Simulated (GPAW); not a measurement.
# Sn (P-1) in GPAW: notebook, part 2 of 2

GPAW 26.7.0. The steps go on from the part before.

### 3 Single point, SOGGA (cell sheared at random, sigma 0.01, atoms nudged by 0.01 Å)

Input file run.py:

```python
from ase import Atoms
from ase.dft.bandgap import bandgap
from ase.io import write
from ase.units import GPa
from gpaw import GPAW, PW, setup_paths

setup_paths.insert(0, '.')

atoms = Atoms(['Sn'],
              cell=[[-1.89113827, 1.89779276, 1.87320021],
                    [1.8971113, -1.92153722, 1.90291771],
                    [1.88324499, 1.91364394, -1.89694467]],
              scaled_positions=[[0.0, 0.0, 0.0]],
              pbc=True)

calc = GPAW(mode=PW(600),
            xc='GGA_X_SOGGA+GGA_C_PBE_SOL',
            kpts={'size': (10, 10, 10), 'gamma': True},
            occupations={'name': 'fermi-dirac', 'width': 0.05},
            nbands=14,
            convergence={'density': 1e-05, 'energy': 1e-05},
            maxiter=150,
            txt='gpaw.txt')
atoms.calc = calc
energy = atoms.get_potential_energy()
forces = atoms.get_forces()
stress = atoms.get_stress()
calc.write('gs.gpw')
write('result.traj', atoms)
print(f'Energy: {energy:.6f} eV')
print('Forces (eV/A):')
print(forces.round(4))
print('Stress (GPa):', (stress / GPa).round(3))
print('Fermi level:', round(calc.get_fermi_level(), 4), 'eV')
print(f'Gap: {bandgap(calc)[0]:.4f} eV, direct: {bandgap(calc, direct=True)[0]:.4f} eV')
```

Potentials or basis: PAW data sets generated in the run's folder for this functional, pw.

Command:

```sh
$ gpaw-setup -f GGA_X_SOGGA+GGA_C_PBE_SOL Sn
$ OMP_NUM_THREADS=1 python run.py
```

gpaw.txt:

```text
__  _  _
 | _ |_)|_||  |
 |__||  | ||/\| - 26.7.0

Input parameters:
  mode=PW(ecut=600.0),
  convergence={'density': 1e-05, 'energy': 1e-05},
  kpts=MonkhorstPack(size=(10, 10, 10), gamma=True),
  maxiter=150,
  nbands=14,
  occupations=Occupations(name='fermi-dirac', width=0.05),
  xc=XC(name='GGA_X_SOGGA+GGA_C_PBE_SOL')

Diagonalizing LCAO Hamiltonian
Converting LCAO to pw mode

       Sn

Atoms  # Å, Bohr magnetons
|   | symbol |        x |        y |        z |    initial magnetic moments |
|---|--------|----------|----------|----------|-----------------------------|
| 0 |     Sn | 0.000000 | 0.000000 | 0.000000 | ( 0.0000,  0.0000,  0.0000) |

Unit cell  # Å
| periodic |         x |         y |         z |  lengths |     angles |
|----------|-----------|-----------|-----------|----------|------------|
|      yes | -1.891138 |  1.897793 |  1.873200 | 3.269082 | 109.999645 |
|      yes |  1.897111 | -1.921537 |  1.902918 | 3.303397 | 108.911593 |
|      yes |  1.883245 |  1.913644 | -1.896945 | 3.287407 | 109.866420 |

Number of symmetries: 2
Symmetry operations  # r_c * U_cc + t_c -> r_c
|   | kind |            matrix            |
|---|------|------------------------------|
| 0 |  E   |  1, 0, 0,  0, 1, 0,  0, 0, 1 |
| 1 |  i   | -1, 0, 0,  0,-1, 0,  0, 0,-1 |

BZ-sampling:
  Number of BZ points: 1000
  Number of IBZ points: 504

  Monkhorst-Pack size: [10, 10, 10]
  Monkhorst-Pack shift: [0.05, 0.05, 0.05]

K-points  # in reciprocal-cell coordinates
|     |                                coordinates |     weight |
|-----|--------------------------------------------|------------|
|   0 | (  0.00000000,   0.00000000,   0.00000000) | 0.00100000 |
|   1 | (  0.00000000,   0.00000000,   0.10000000) | 0.00200000 |
|   2 | (  0.00000000,   0.00000000,   0.20000000) | 0.00200000 |
|   3 | (  0.00000000,   0.00000000,   0.30000000) | 0.00200000 |
|   4 | (  0.00000000,   0.00000000,   0.40000000) | 0.00200000 |
|   5 | (  0.00000000,   0.00000000,   0.50000000) | 0.00100000 |
|   6 | (  0.00000000,   0.10000000,  -0.40000000) | 0.00200000 |
|   7 | (  0.00000000,   0.10000000,  -0.30000000) | 0.00200000 |
|   8 | (  0.00000000,   0.10000000,  -0.20000000) | 0.00200000 |
|   9 | (  0.00000000,   0.10000000,  -0.10000000) | 0.00200000 |
| ... |                                            |            |
| 503 | (  0.50000000,   0.50000000,   0.50000000) | 0.00100000 |

Plane wave coefficients: 937
Cutoff: 600.0 eV

Spin-components: 1 (collinear spins)
Bands:           14
Projectors:      6
Spin-degeneracy: 2
Datatype:        complex128

Parallelization:
  kpt:    1
  domain: 1
  band:   1

Density:
  Valence electrons: 14.0
  Components: 1
  Grid points: [20 20 20]
  Charge: 0.0  # |e|

Potential:
  Grid points: [20 20 20]

species:
  Sn:
    name:    Tin
    Z:       50.0
    valence: 14
    core:    36
    charge:  0.0  # [|e|]
    compensation charges:
      type: gauss
      rc: 0.38  # [Å]
      lmax: 2
    cutoffs:
      filter: 2.23  # [Å]
      core: 2.35  # [Å]
    projectors
    | kind |    occ | energy [eV] | rcut [Å] |
    |------|--------|-------------|----------|
    |   5s |  2.000 |     -10.596 |    1.201 |
    |   5p |  2.000 |      -3.722 |    1.270 |
    |   4d | 10.000 |     -25.809 |    1.185 |
    |    s |        |      16.615 |    1.201 |
    |    p |        |      23.489 |    1.270 |
    |    d |        |       1.403 |    1.185 |

    Using partial waves for Sn as LCAO basis

Reference energy: -167935.345952  # eV

eigensolver:
  PPCG
  Converge bands: occupied
  niter=2

density mixing:
  MSR1-Mixer
  Pratt-step length: 0.05
  Maximum mixing coefficient: 0.75
  Old densities: 10
  SVD Regularization: 0.005
  Good broyden scale: 1.0
  Trust region scale: 1.0
  Backstep threshold: 4.0
  History deletion threshold: 6.0
  Fourier metric: weight=20.0, sigma=0.015

occupation numbers:
  Fermi-Dirac:
    width: 0.0500  # eV

poisson solver:
  ecut: 4800.0  # eV

xc functional:
  name: GGA_X_SOGGA+GGA_C_PBE_SOL with 2 nearest neighbor stencil

convergence criteria:
- Maximum integral of absolute [dens]ity change: 1e-05 electrons / valence electron
- Maximum [total energy] change in last 3 cyles: 1e-05 eV / valence electron
- Maximum integral of absolute [eigenst]ate change: 4e-08 eV^2 / valence electron
maximum number of iterations: 150

SCF iterations
|iter     | |      energy | eigst |  dens |
|---------|-|-------------|-------|-------|
|iter:   1| |   -4.470863 | -0.14 |       |
|iter:   2| |   -4.469490 | -2.71 | -1.74 |
|iter:   3| |   -4.455205 | -2.87 | -1.76 |
|iter:   4| |   -4.455165 | -3.94 | -2.33 |
|iter:   5| |   -4.455227c| -5.11 | -2.96 |
|iter:   6| |   -4.455233c| -6.35 | -3.83 |
|iter:   7| |   -4.455233c| -7.60c| -4.54 |
|iter:   8| |   -4.455233c| -8.17c| -5.18c|

Converged in 8 steps
Energy contributions relative to reference atoms: (reference = -167935.345952)

Energy contributions:
  Kinetic:           2.790579
  Coulomb:          -2.826623
  Zero:             -0.006090
  External:          0.000000
  Xc:               -4.409477
  Entropy:          -0.007244
  Spinorbit:         0.000000
  ----------------------------
  Free energy:      -4.458855
  Extrapolated:     -4.455233

dipole moment: (-6.410734, -6.413047, -6.376649)  # |e|*Ang

Fermi level: 7.010
Eigenvalues  # (at kpt = [0.000, 0.000, 0.000])
| band index |      eig [eV] | occ [0-2] |
|------------|---------------|-----------|
|          0 |       -14.409 |     2.000 |
|          1 |       -14.404 |     2.000 |
|          2 |       -14.395 |     2.000 |
|          3 |       -14.266 |     2.000 |
|          4 |       -14.261 |     2.000 |
|          5 |        -4.025 |     2.000 |
|          6 |        14.833 |     0.000 |
|          7 |        15.002 |     0.000 |
|          8 |        15.085 |     0.000 |
|          9 |        19.166 |     0.000 |
|         10 |        19.299 |     0.000 |
|         11 |        19.388 |     0.000 |
|         12 |        19.671 |     0.000 |
|         13 |        19.689 |     0.000 |

No gap
No difference between direct/indirect transitions

Forces  # eV/Ang
|       x |       y |       z |
|---------|---------|---------|
| 0.00000 | 0.00000 | 0.00000 |  # Sn   0

Stress tensor  # eV/Ang^3
|         x |        y |         z |
|-----------|----------|-----------|
|  0.016459 | 0.000649 | -0.000476 |
|  0.000649 | 0.013314 |  0.000920 |
| -0.000476 | 0.000920 |  0.016839 |

# Writing to gs.gpw (mode='')
```

It took 65 s on 1 thread of AMD EPYC 7R43 (Zen 3), shared host; peak memory 0.3 GiB.

What came out:

| Quantity | Value |
| --- | --- |
| Free energy | -4.4589 eV |
| Pressure | -2.5 GPa |
| Band gap on the k mesh | none (metal or under the smearing width) |

Levels at points of the mesh, in eV from the Fermi level:
```tsv
k point	band 3	band 4	band 5	band 6	band 7	band 8	band 9	band 10
(0.00, 0.00, 0.00)	-21.41	-21.28	-21.27	-11.03	7.82	7.99	8.08	12.16
(0.00, 0.00, 0.50)	-21.28	-21.28	-21.19	-6.36	-4.38	3.63	5.52	7.95
(0.00, 0.50, 0.00)	-21.28	-21.28	-21.19	-6.35	-4.37	3.58	5.38	7.90
(0.00, 0.50, 0.50)	-21.28	-21.28	-21.19	-6.48	-4.42	3.75	5.55	8.12
(0.50, 0.00, 0.00)	-21.28	-21.28	-21.19	-6.28	-4.36	3.56	5.46	7.92
(0.50, 0.00, 0.50)	-21.28	-21.28	-21.19	-6.30	-4.36	3.52	5.37	7.81
(0.50, 0.50, 0.00)	-21.28	-21.28	-21.19	-6.42	-4.40	3.70	5.54	8.04
(0.50, 0.50, 0.50)	-21.22	-21.21	-21.21	-2.44	-0.57	-0.41	-0.35	3.85
```

### 4 Relaxation of cell and atoms, PBEsol (cell sheared at random, sigma 0.01, atoms nudged by 0.01 Å)

Input file run.py:

```python
from ase.filters import FrechetCellFilter
from ase.io import read, write
from ase.optimize import LBFGS
from ase.units import Bohr
from gpaw import GPAW, PW, setup_paths
from gpaw.elf import elf_from_dft_calculation

setup_paths.insert(0, '.')

atoms = read('POSCAR')

calc = GPAW(mode=PW(600),
            xc='PBEsol',
            kpts={'size': (9, 8, 8), 'gamma': True},
            occupations={'name': 'fermi-dirac', 'width': 0.05},
            nbands=14,
            convergence={'density': 1e-05, 'energy': 1e-05},
            maxiter=150,
            txt='gpaw.txt')
atoms.calc = calc
opt = LBFGS(FrechetCellFilter(atoms), trajectory='relax.traj', logfile='-')
done = opt.run(fmax=0.01, steps=100)
calc.write('gs.gpw')
write('result.traj', atoms)
print('Converged:', done)
print('Cell:', atoms.cell.cellpar().round(4))
print('Volume:', round(atoms.get_volume(), 4))
print(atoms.get_scaled_positions().round(5))

# fields on the real-space grid
write('density.cube', atoms, data=calc.get_pseudo_density() * Bohr**3)
write('potential.cube', atoms, data=calc.get_electrostatic_potential())
write('elf.cube', atoms, data=elf_from_dft_calculation(calc).data)
```

Input file POSCAR:

```
Sn
1.0
   -1.8911382700      1.8977927600      1.8732002100
    1.8971113000     -1.9215372200      1.9029177100
    1.8832449900      1.9136439400     -1.8969446700
Sn
1
Direct
    0.0000000000      0.0000000000      0.0000000000
```

Command:

```sh
$ gpaw-setup -f PBEsol Sn
$ OMP_NUM_THREADS=1 python run.py
```

Wall time 7.9 min (1 thread of AMD EPYC 7R43 (Zen 3), shared host); peak memory 0.35 GiB.

It converged, with:

| Property | Result |
| --- | --- |
| Free energy | -4.4569 eV |
| Relaxed volume | 25.96 Å³/atom |
| Relaxed cell | a = 3.174 Å, b = 3.251 Å, c = 3.252 Å, α = 115.94°, β = 105.71°, γ = 105.65° |
| Space group after relaxing (to 0.05 Å) | C2/m (No. 12) |
| Energy gained by relaxing | 30.7 meV/atom |
| Ionic steps | 14 |
| Pressure after relaxing | 0.0 GPa |
| Band gap on the k mesh | none (metal or under the smearing width) |

The path:
| step | energy change (eV) | largest force (eV/Å) | pressure (GPa) | volume (Å³) |
| --- | --- | --- | --- | --- |
| 1 | 0.0000 | 0.0000 | -2.15 | 27.20 |
| 2 | -0.0084 | 0.0000 | -1.42 | 26.78 |
| 3 | -0.0185 | 0.0000 | 1.42 | 25.48 |
| 4 | -0.0209 | 0.0000 | 0.46 | 25.86 |
| 5 | -0.0226 | 0.0000 | 0.10 | 26.00 |
| 6 | -0.0244 | 0.0000 | -0.37 | 26.18 |
| 7 | -0.0248 | 0.0000 | -0.25 | 26.11 |
| 8 | -0.0264 | 0.0000 | 1.27 | 25.47 |
| 9 | -0.0281 | 0.0000 | 0.29 | 25.85 |
| 10 | -0.0296 | 0.0000 | 0.31 | 25.83 |
| 11 | -0.0303 | 0.0000 | 0.22 | 25.86 |
| 12 | -0.0306 | 0.0000 | 0.10 | 25.91 |
| 13 | -0.0307 | 0.0000 | 0.03 | 25.94 |
| 14 | -0.0307 | 0.0000 | 0.00 | 25.96 |

Final structure:
```
CELL_PARAMETERS angstrom
-1.67448 1.90607 1.90676
1.72287 -1.92366 1.97562
1.72526 1.97399 -1.92352
ATOMIC_POSITIONS crystal
Sn 0.00000 0.00000 0.00000
```

Levels at points of the mesh, in eV from the Fermi level:
```
           k point  band 4  band 5  band 6  band 7  band 8  band 9  band 10
(0.00, 0.00, 0.00)  -21.35  -21.28  -11.41    7.64    7.92    9.07    11.51
(0.00, 0.00, 0.50)  -21.27  -21.22   -6.32   -4.59    3.48    5.12     7.54
(0.00, 0.50, 0.00)  -21.27  -21.22   -6.32   -4.59    3.49    5.13     7.55
(0.00, 0.50, 0.50)  -21.32  -21.22   -7.06   -4.87    4.91    7.29     9.20
```

Caveat: the real-space grid changes only in steps as the cell moves.

### 5 The runs side by side

| task | level | potentials or basis | cell | k mesh | cutoff (eV) | optimizer | fmax | max steps | grid spacing | gap on the mesh (eV) | pressure (GPa) |
| --- | --- | --- | --- | --- | --- | --- | --- | --- | --- | --- | --- |
| single point | PBE | GPAW PAW data sets (gpaw-data 1.2.1), lcao:dzp | cell sheared at random, sigma 0.01, atoms nudged by 0.01 Å | 7 × 7 × 7 | - | - | - | - | 0.16 Å | none | - |
| single point | SOGGA | PAW data sets generated in the run's folder for this functional, pw | cell sheared at random, sigma 0.01, atoms nudged by 0.01 Å | 10 × 10 × 10 | 600 | - | - | - | - | none | -2.5 |
| relaxation of cell and atoms | PBEsol | PAW data sets generated in the run's folder for this functional, pw | relaxed from: cell sheared at random, sigma 0.01, atoms nudged by 0.01 Å | 9 × 8 × 8 | 600 | LBFGS | 0.01 eV/Å | 100 | - | none | 0.0 |

Alike in all rows: no spin polarisation; smearing fermi-dirac 0.05 eV.

Caveats: the real-space grid adds noise to forces (some runs); the basis of atomic orbitals isn't converged, which shifts pressures, moduli and gaps (some runs); the real-space grid changes only in steps as the cell moves (some runs).

Total energies depend on the potentials used, so only differences within one code and one set of settings carry meaning.
